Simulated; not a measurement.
**Sc$_{3}$InN: what symmetry allows forces and stress to be**

```
CELL_PARAMETERS angstrom
4.46203 0.09733 -0.09733
0.09733 4.19514 0.02438
-0.09733 0.02438 4.19514
ATOMIC_POSITIONS crystal
Sc 0.50053 0.49643 0.99486
Sc 0.01044 0.50355 0.49645
Sc 0.50053 0.00514 0.50357
In 0.97687 0.99748 0.00252
N 0.51162 0.49739 0.50261
```

Theory: DFT PBE, scalar-relativistic, plane waves, PAW.

Settings: cutoff 420 eV, Γ-centred mesh 8×8×8 on the computed 5-atom cell, Gaussian smearing of 0.10 eV; no spin polarisation.

This distorted cell has space group Cm, with 2 operations.

Without a calculation: in which directions can each atom feel a force?

A force must be left unchanged by every operation that keeps its atom in place, so it lies in the space that those operations leave fixed. Atoms that the group maps onto each other feel forces of one size.
| atom | site symmetry | operations at the site | equivalent to atom | allowed force (Cartesian) |
| --- | --- | --- | --- | --- |
| Sc1 | 1 | 1 | 1 | any direction |
| Sc2 | m | 2 | 2 | in the plane normal to (0.00, 0.71, 0.71) |
| Sc3 | 1 | 1 | 1 | any direction |
| In4 | m | 2 | 4 | in the plane normal to (0.00, 0.71, 0.71) |
| N5 | m | 2 | 5 | in the plane normal to (0.00, 0.71, 0.71) |

That leaves 9 independent force components of 15, tied by 2 conditions that the forces sum to zero, so 7 remain. A relaxation in this cell that keeps the symmetry moves the atoms in these directions alone.

And the stress tensor?

It must be invariant under the point group, which leaves 4 independent components: yy = zz. Further linear relations between components hold in this frame.

Do the computed values obey this?

Yes. Forces (eV/Å):
```
Sc1 -0.091  0.316  0.650
Sc2 -0.375 -0.145  0.145
Sc3 -0.091 -0.650 -0.316
In4  0.916  0.035 -0.035
N5  -0.359  0.443 -0.443
```

Stress (GPa, compression positive, xx yy zz yz xz xy): 9.35 23.89 23.89 -1.36 4.57 -4.57. The program imposes the same operations on density, forces and stress, so this confirms the analysis and is no independent test of the calculation.

Spin polarisation was left out, and a magnetic state may lie lower.

The PBE single point behind this (5 atoms in its input) took 75 s of wall time on one thread (processor not recorded). The command was `dft run input.yaml --threads 1 --pin off --max-ram 1331MiB --backend cpu --events-out ev --progress --plain --runs-dir out`. The program was a development build.
